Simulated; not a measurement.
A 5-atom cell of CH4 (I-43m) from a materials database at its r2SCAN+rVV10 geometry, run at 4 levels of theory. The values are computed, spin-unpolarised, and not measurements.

The LDA input:
```yaml
crystal:
  lattice:
    - [-2.2526877391, 2.2526877391, 2.2526877391]
    - [2.2526877391, -2.2526877391, 2.2526877391]
    - [2.2526877391, 2.2526877391, -2.2526877391]
  atoms:
    - { symbol: H, position: [0.0, 0.0, 0.7209276364] }
    - { symbol: H, position: [0.7209276364, 0.0, 0.0] }
    - { symbol: H, position: [0.0, 0.7209276364, 0.0] }
    - { symbol: H, position: [0.2790723636, 0.2790723636, 0.2790723636] }
    - { symbol: C, position: [0.0, 0.0, 0.0] }
kpoints:
  mp_grid: { grid: [8, 8, 8] }
  band_path:
    path:
      - [0.0, 0.0, 0.0]
      - [0.5, -0.5, 0.5]
      - [0.0, 0.0, 0.5]
      - [0.25, 0.25, 0.25]
    npoints: 1
hamiltonian:
  xc: lda
scf:
  occupations: { method: fixed }
  n_extra_bands: 5
output:
  forces: true
  stress: true
  eigenvalues: true
```

Main results, then, where recorded, the levels near the gap in eV from the Fermi energy (columns number the bands from 0), one row a point of the path (Γ, H, N, P):
```
Crystal: 5 atoms, lattice volume = 45.726 Å³
Symmetry: 24 space group operations
Space group: I-43m (ITA 217)
```
```
Basis set: ecut = 420 eV, 935 PW (Γ)
Bands: 9, of which v1, the nominal top of the filled ones, is band 4 counted from 1 (3 counted from 0)
k-points: 29 of 512 (time reversal used)
Free energy (F): -306.365954 eV
Fermi energy:    -5.386429 eV
--- Forces (eV/Å), atoms counted from 1 ---
  atom   1  H     -0.21878    -0.21878      0.21878
  atom   2  H       0.21878    -0.21878    -0.21878
  atom   3  H     -0.21878      0.21878    -0.21878
  atom   4  H       0.21878      0.21878      0.21878
  atom   5  C       0.00000      0.00000      0.00000
--- Stress (GPa, compression-positive) ---
        1.187395       0.000000       0.000000
        0.000000       1.187395       0.000000
        0.000000       0.000000       1.187395
  P = ⅓ Tr σ = 1.1874 GPa (11.874 kbar)
```
```tsv
band_0	band_1	band_2	band_3	band_4	band_5	band_6
-8.710	0.000	0.000	0.000	7.443	12.261	12.261
-7.806	-1.095	-1.095	-1.095	10.125	10.125	14.443
-8.167	-1.569	-0.504	-0.037	9.197	10.715	11.507
-8.110	-0.845	-0.845	-0.845	10.695	10.695	10.695
```

With LDA the gap is 7.44 eV and direct, at Γ.

Task: Another run on the same cell gave
```
Basis set: ecut = 500 eV, 1157 PW (Γ)
Bands: 9, of which v1, the nominal top of the filled ones, is band 4 counted from 1 (3 counted from 0)
k-points: 29 of 512 (time reversal used)
Free energy (F): -316.739029 eV
Fermi energy:    -5.771076 eV
--- Forces (eV/Å), atoms counted from 1 ---
  atom   1  H       0.02183      0.02183    -0.02183
  atom   2  H     -0.02183      0.02183      0.02183
  atom   3  H       0.02183    -0.02183      0.02183
  atom   4  H     -0.02183    -0.02183    -0.02183
  atom   5  C       0.00000      0.00000      0.00000
--- Stress (GPa, compression-positive) ---
        0.177768       0.000000       0.000000
        0.000000       0.177768       0.000000
        0.000000       0.000000       0.177768
  P = ⅓ Tr σ = 0.1778 GPa (1.778 kbar)
```
```tsv
band_0	band_1	band_2	band_3	band_4	band_5	band_6
-9.313	0.000	0.000	0.000	8.504	13.369	13.369
-8.480	-1.057	-1.057	-1.057	11.370	11.370	15.800
-8.817	-1.491	-0.491	-0.034	10.331	11.841	12.866
-8.768	-0.798	-0.798	-0.798	11.906	11.906	11.906
```
Which level of theory gave it?

Result: It is r2SCAN, on 8×8×8; the blocks that differ from the first input, but for the band path:
```yaml
hamiltonian:
  xc: r2scan
```
With r2SCAN the gap is 8.50 eV and direct, at Γ. The mean pressure at these positions is +0.18 GPa, compression counted positive.

Task: In the first input these blocks are replaced (the band path and keys that only write files left aside):
```yaml
kpoints:
  mp_grid: { grid: [4, 4, 4] }
hamiltonian:
  xc: hse06
```
What comes out?

Result:
```
Basis set: ecut = 420 eV, 935 PW (Γ)
Bands: 9, of which v1, the nominal top of the filled ones, is band 4 counted from 1 (3 counted from 0)
k-points: 8 of 64 (time reversal used)
Exchange kernel: α = 0.2500, screened, ω = 0.2079 Å⁻¹, Wigner–Seitz truncation, v(0) = 1027.1752 eV·Å³, q-mesh 4×4×4
hybrid outer 1: dexx = +1.164e-3 eV, tail = 4.42e-6 eV
hybrid outer 2: dexx = +4.116e-8 eV, tail = 3.47e-9 eV, Δε = 9.10e-4 eV, ΔF = 2.90e-4 eV/Å
Free energy (F): -315.899052 eV
Fermi energy:    -6.463220 eV
--- Forces (eV/Å), atoms counted from 1 ---
  atom   1  H       0.02376      0.02376    -0.02376
  atom   2  H     -0.02376      0.02376      0.02376
  atom   3  H       0.02376    -0.02376      0.02376
  atom   4  H     -0.02376    -0.02376    -0.02376
  atom   5  C       0.00000      0.00000      0.00000
--- Stress (GPa, compression-positive) ---
        0.687563       0.000000       0.000000
        0.000000       0.687563       0.000000
        0.000000       0.000000       0.687563
  P = ⅓ Tr σ = 0.6876 GPa (6.876 kbar)
```
```tsv
band_0	band_1	band_2	band_3	band_4	band_5	band_6
-9.653	0.000	0.000	0.000	9.461	14.367	14.367
-8.761	-1.106	-1.106	-1.106	12.195	12.195	16.828
-9.122	-1.552	-0.514	-0.036	11.251	12.783	13.716
-9.069	-0.828	-0.828	-0.828	12.807	12.807	12.807
```
HSE06 gives a direct gap of 9.46 eV at Γ. With the atoms held, the mean pressure is +0.7 GPa (compression positive). (The program warns that its thresholds are loose for a hybrid's stress.)

DDH-PBE0. Against the first input these blocks differ (the band path and keys that only write files left aside):
```yaml
crystal:
  # lattice and atoms as above
  host: atoms
kpoints:
  mp_grid: { grid: [4, 4, 4] }
hamiltonian:
  xc:
    exchange: pbe
    correlation: pbe
    exx: { coeff: inverse_dielectric }
```

```
ε∞ on k-mesh 4×4×4 of a primitive cell: xx 1.9012, yy 1.9012, zz 1.9012; 3/Tr ε∞, of that cell with its empty space = 0.5259707566279176
Basis set: ecut = 420 eV, 935 PW (Γ)
Bands: 9, of which v1, the nominal top of the filled ones, is band 4 counted from 1 (3 counted from 0)
k-points: 8 of 64 (time reversal used)
hybrid outer 1: dexx = +1.357e-2 eV, tail = 9.29e-5 eV
hybrid outer 2: dexx = +4.227e-6 eV, tail = 1.45e-7 eV, Δε = 1.52e-3 eV, ΔF = 2.58e-3 eV/Å
hybrid outer 3: dexx = +7.074e-9 eV, tail = 3.40e-9 eV, Δε = 7.78e-5 eV, ΔF = 2.62e-4 eV/Å
Free energy (F): -316.326434 eV
Fermi energy:    -8.593544 eV
--- Forces (eV/Å), atoms counted from 1 ---
  atom   1  H       0.16000      0.16000    -0.16000
  atom   2  H     -0.16000      0.16000      0.16000
  atom   3  H       0.16000    -0.16000      0.16000
  atom   4  H     -0.16000    -0.16000    -0.16000
  atom   5  C       0.00000      0.00000      0.00000
--- Stress (GPa, compression-positive) ---
       -0.662075       0.000000       0.000000
        0.000000      -0.662075       0.000000
        0.000000       0.000000      -0.662075
  P = ⅓ Tr σ = -0.6621 GPa (-6.621 kbar)
```
```tsv
band_0	band_1	band_2	band_3	band_4	band_5	band_6
-10.674	0.000	0.000	0.000	12.785	18.023	18.023
-9.724	-1.192	-1.192	-1.192	15.424	15.424	20.584
-10.109	-1.664	-0.556	-0.041	14.616	16.279	17.156
-10.053	-0.886	-0.886	-0.886	16.252	16.252	16.252
```

The DDH-PBE0 gap is direct at Γ: 12.78 eV. With the atoms held, the mean pressure is -0.7 GPa (compression positive). The stress of a hybrid is loosely converged here.

The hybrids run on coarser meshes, which limits their stresses and small splittings of levels.

Totals of different functionals can't be compared.

Run times: 8 timed runs behind this (inputs of 5 atoms) took 0.51 to 7.3 s of wall time each (median 2.2 s), on 4 threads of Arm Neoverse V2. For example: LDA single point, 0.51 s; PBE band structure, 0.71 s; r2SCAN single point, 1 s; HSE06 single point, 3.6 s; r2SCAN+rVV10 relaxation, 7.3 s. Launch command: `dft run input.yaml --threads 4 --pin off --max-ram 5529MiB --backend cpu --events-out ev --progress --plain --runs-dir out`. Each time covers all that its run computed. The machines were shared, and the program was a development build.
